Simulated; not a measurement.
Before relaxation, (100) slab as cut from the bulk (TiRu, Pm-3m (No. 221), (1 0 0) face):

```xyz
8
Lattice="3.0813 0.0000 0.0000 0.0000 3.0813 0.0000 0.0000 0.0000 25.7847" Properties=species:S:1:pos:R:3 pbc="T T T"
Ti    1.5407    1.5407    7.5000
Ru    0.0000    0.0000    9.0407
Ti    1.5407    1.5407   10.5813
Ru    0.0000    0.0000   12.1220
Ti    1.5407    1.5407   13.6627
Ru    0.0000    0.0000   15.2033
Ti    1.5407    1.5407   16.7440
Ru    0.0000    0.0000   18.2847
```

All numbers below come from an electronic-structure code, DFT PBE, scalar-relativistic, plane waves, PAW. Plane waves to 420 eV, a k mesh through Γ of 11×11×1 on the computed 8-atom cell and Gaussian smearing (0.10 eV); no spin polarisation. A dipole correction removes the field between periodic images along c.

All atoms are free. The cell is fixed. Force threshold 0.02 eV/Å.

Task: Where does it end?

Result: The energy falls by 0.400 eV in 6 steps, to:

```yaml
crystal:
  lattice:
    - [3.08133, 0.00000, 0.00000]
    - [0.00000, 3.08133, 0.00000]
    - [0.00000, 0.00000, 25.78467]
  atoms:
    - { symbol: Ti, position: [0.50000, 0.50000, 0.29472] }
    - { symbol: Ru, position: [0.00000, 0.00000, 0.34886] }
    - { symbol: Ti, position: [0.50000, 0.50000, 0.41251] }
    - { symbol: Ru, position: [0.00000, 0.00000, 0.46968] }
    - { symbol: Ti, position: [0.50000, 0.50000, 0.53228] }
    - { symbol: Ru, position: [0.00000, 0.00000, 0.58792] }
    - { symbol: Ti, position: [0.50000, 0.50000, 0.65286] }
    - { symbol: Ru, position: [0.00000, 0.00000, 0.70116] }
```

Wall-clock times: PBE cell relaxation (2 atoms), 22 s on one thread of Intel Xeon Platinum 8259CL (Skylake/Cascade Lake); PBE relaxation (8 atoms), 7.2 min on one thread (processor not recorded). Launch command of the longer: `dft run input.yaml --threads 1 --pin off --max-ram 3072MiB --backend cpu --events-out ev --progress --plain --runs-dir out`. This isn't a like-for-like benchmark. Some hosts were shared with other jobs. The program was a development build.
